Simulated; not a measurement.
**Na on a Cd site in CdTe**

Theory: DFT PBE, scalar-relativistic, plane waves, PAW. (420 eV cutoff, 2×2×2 k-mesh, Gaussian smearing of 0.01 eV, collinear spin in charge 0 alone)

Host crystal, relaxed:

```yaml
crystal:
  lattice:
    - [0.00000, 3.30963, 3.30963]
    - [3.30963, 0.00000, 3.30963]
    - [3.30963, 3.30963, 0.00000]
  atoms:
    - { symbol: Cd, position: [0.00000, 0.00000, 0.00000] }
    - { symbol: Te, position: [0.75000, 0.75000, 0.75000] }
```

Supercell of 54 atoms, rows in host cell vectors: 0 -3 3; 0 0 3; -3 0 3. Atoms relax at the host's cell from a start displaced at random by 0.06 Å near the defect, so other minima may exist. The cell is small, so energies carry finite-size errors of tenths of an eV. The host's Kohn–Sham gap is 0.58 eV.

Spin-orbit coupling is left out, which matters for the bands and energies of heavy elements.

Defect: Na on a Cd site, charge -1.

Command:

```bash
dft run input.yaml --threads 8 --pin off --max-ram 20480MiB --backend cpu --events-out ev --progress --plain --runs-dir out
```

The input:

```yaml
crystal:
  lattice:
    - [0.0, 9.9288934992, -9.9288934992]
    - [9.9288934992, 9.9288934992, 0.0]
    - [9.9288934992, 0.0, -9.9288934992]
  atoms:
    - { symbol: Na, position: [0.6607166686, 0.0013897802, 0.6684012073] }
    - { symbol: Cd, position: [0.6680854035, 0.3314433913, 0.6682889124] }
    - { symbol: Cd, position: [0.6680962114, 0.6652821984, 0.6682170481] }
    - { symbol: Cd, position: [0.3313154848, 1.0014560365, 0.668279391] }
    - { symbol: Cd, position: [0.3315984363, 0.3326984612, 0.6680446334] }
    - { symbol: Cd, position: [0.3332711632, 0.6667780163, 0.6671264324] }
    - { symbol: Cd, position: [-0.0020852391, 0.0013602642, 0.6683599656] }
    - { symbol: Cd, position: [-0.0001963922, 0.3336336811, 0.6666033937] }
    - { symbol: Cd, position: [-0.0016198946, 0.6658664286, 0.6680350758] }
    - { symbol: Cd, position: [0.6680406478, 1.0014074721, 0.3322766934] }
    - { symbol: Cd, position: [0.6680867957, 0.3317002347, 0.3323172133] }
    - { symbol: Cd, position: [0.6671214122, 0.6663609306, 0.3334446441] }
    - { symbol: Cd, position: [0.3330852225, 0.0003016648, 0.3337583733] }
    - { symbol: Cd, position: [0.3337732961, 0.3328034063, 0.334081722] }
    - { symbol: Cd, position: [0.333614781, 0.6664723448, 0.3333459701] }
    - { symbol: Cd, position: [-0.00169972, 0.0011177287, 0.3327903355] }
    - { symbol: Cd, position: [-0.0007663062, 0.3326377088, 0.3341597566] }
    - { symbol: Cd, position: [-0.0007558581, 0.6673873738, 0.3341856667] }
    - { symbol: Cd, position: [0.6680130619, 0.0014713514, -0.0015682424] }
    - { symbol: Cd, position: [0.6665040941, 0.3332846293, 0.00019898] }
    - { symbol: Cd, position: [0.6680675126, 0.6653342906, -0.0011257248] }
    - { symbol: Cd, position: [0.3314284273, 0.001260944, -0.0002767243] }
    - { symbol: Cd, position: [0.3339556202, 0.3325717213, -0.0005250037] }
    - { symbol: Cd, position: [0.3337912409, 0.6672773562, -0.0003504384] }
    - { symbol: Cd, position: [-0.0001235557, -0.0001278841, 0.000322802] }
    - { symbol: Cd, position: [-8.05427e-05, 0.3335053861, 0.0002604632] }
    - { symbol: Cd, position: [-0.0008480986, 0.667413318, -0.0005407154] }
    - { symbol: Te, position: [0.4167675958, 0.7500028913, 0.4168762074] }
    - { symbol: Te, position: [0.4170065009, 0.0827072969, 0.4174144567] }
    - { symbol: Te, position: [0.4170521368, 0.4164750051, 0.4172381256] }
    - { symbol: Te, position: [0.0834460071, 0.7502651508, 0.4171660476] }
    - { symbol: Te, position: [0.0830598344, 0.0825788773, 0.4174336498] }
    - { symbol: Te, position: [0.0832743449, 0.4168396881, 0.4165074272] }
    - { symbol: Te, position: [0.7492270433, 0.7504306792, 0.4172881692] }
    - { symbol: Te, position: [0.7532283314, 0.0852173768, 0.409474514] }
    - { symbol: Te, position: [0.7492340312, 0.4163928232, 0.4173534339] }
    - { symbol: Te, position: [0.4170640095, 0.7503963976, 0.0833822395] }
    - { symbol: Te, position: [0.4169644188, 0.0825693712, 0.0836993916] }
    - { symbol: Te, position: [0.4163500789, 0.4167310814, 0.0835359524] }
    - { symbol: Te, position: [0.0832663561, 0.7497656076, 0.0836207897] }
    - { symbol: Te, position: [0.082370776, 0.0836977235, 0.0837775062] }
    - { symbol: Te, position: [0.0833878724, 0.4168141852, 0.0835830894] }
    - { symbol: Te, position: [0.7491660521, 0.7504646709, 0.0834692876] }
    - { symbol: Te, position: [0.7500806694, 0.0835628419, 0.0832713155] }
    - { symbol: Te, position: [0.7501392701, 0.4163005507, 0.0833062762] }
    - { symbol: Te, position: [0.4170464406, 0.7505858401, 0.7495255489] }
    - { symbol: Te, position: [0.402064363, 0.0894538257, 0.7567116048] }
    - { symbol: Te, position: [0.4170123005, 0.4167130578, 0.7494383889] }
    - { symbol: Te, position: [0.0832182045, 0.7504753142, 0.7494353208] }
    - { symbol: Te, position: [0.0822624716, 0.0838316624, 0.7505787523] }
    - { symbol: Te, position: [0.0825160707, 0.4167845502, 0.7505013261] }
    - { symbol: Te, position: [0.7562915711, 0.7391135958, 0.7523729398] }
    - { symbol: Te, position: [0.7510846783, 0.0858137295, 0.7536523365] }
    - { symbol: Te, position: [0.7500513788, 0.4162815865, 0.7504859924] }
  host:
    lattice:
      - [0.0, 3.3096311664, 3.3096311664]
      - [3.3096311664, 0.0, 3.3096311664]
      - [3.3096311664, 3.3096311664, 0.0]
    atoms:
      - { symbol: Cd, position: [0.0, 0.0, 0.0] }
      - { symbol: Te, position: [0.75, 0.75, 0.75] }
total_charge: -1
basis:
  ecutwfc: 420
  xc_grid: 2
kpoints:
  mp_grid: { grid: [2, 2, 2], shift: [0.0, 0.0, 0.0] }
hamiltonian:
  xc: pbe
scf:
  occupations: { method: gaussian, width: 0.01 }
output:
  forces: true
  stress: false
  eigenvalues: true
  charged_corrections:
    defect_position: [0.66666667, 0.0, 0.66666667]
    epsilon: [[12.6022, 0.0, 0.0], [0.0, 12.6022, 0.0], [0.0, 0.0, 12.6022]]
  write_density: true
  write_potential: true
  elf: true
  volumetric_format: npy
relax:
  adjacent_minimum: "off"
  f_tol: 0.025
  max_steps: 45
```

From the output:

```
Warning: RAYON_NUM_THREADS=8 ignored (pool sized by the plan → 8); use --threads N
Crystal: 54 atoms, lattice volume = 1957.639 Å³
Basis set: ecut = 420 eV, 38421 PW (Γ), exchange–correlation on 192×192×192 points (8 copies of the dense FFT grid, shifted against one another)
Bands: 578, of which v1, the nominal top of the filled ones, is band 481 counted from 1 (480 counted from 0)
Symmetry: 1 space group operations
Space group: P1 (ITA 1), of the structure as read, at distance tolerance 1.3e-4 Å
k-points: 8
relax step   1: F+E_penalty+E_count = -404579.15692434 eV  Δ(F+E_penalty+E_count) = +0.000e0 eV  max|allowed force component| = 2.585e-1 eV/Å  Δτ_max = 0.0000 Å
relax step   2: F+E_penalty+E_count = -404579.16698792 eV  Δ(F+E_penalty+E_count) = -1.006e-2 eV  max|allowed force component| = 2.009e-1 eV/Å  Δτ_max = 0.0933 Å
relax step   3: F+E_penalty+E_count = -404579.17884783 eV  Δ(F+E_penalty+E_count) = -1.186e-2 eV  max|allowed force component| = 5.754e-3 eV/Å  Δτ_max = 0.0345 Å
relax step   4: F+E_penalty+E_count = -404579.17884837 eV  Δ(F+E_penalty+E_count) = -5.412e-7 eV  max|allowed force component| = 5.759e-3 eV/Å  Δτ_max = 0.0000 Å
SCF converged after 4 iterations
Free energy (F): -404579.178848 eV
E sigma→0 (E₀):  -404579.178848 eV
Fermi energy:    6.816735 eV
```

The relaxation gained 0.02 eV in 4 steps. It took 3.1 min on 8 threads of AMD EPYC 9R45 96-Core Processor (Zen 5), on a shared host, peak memory 15 GiB.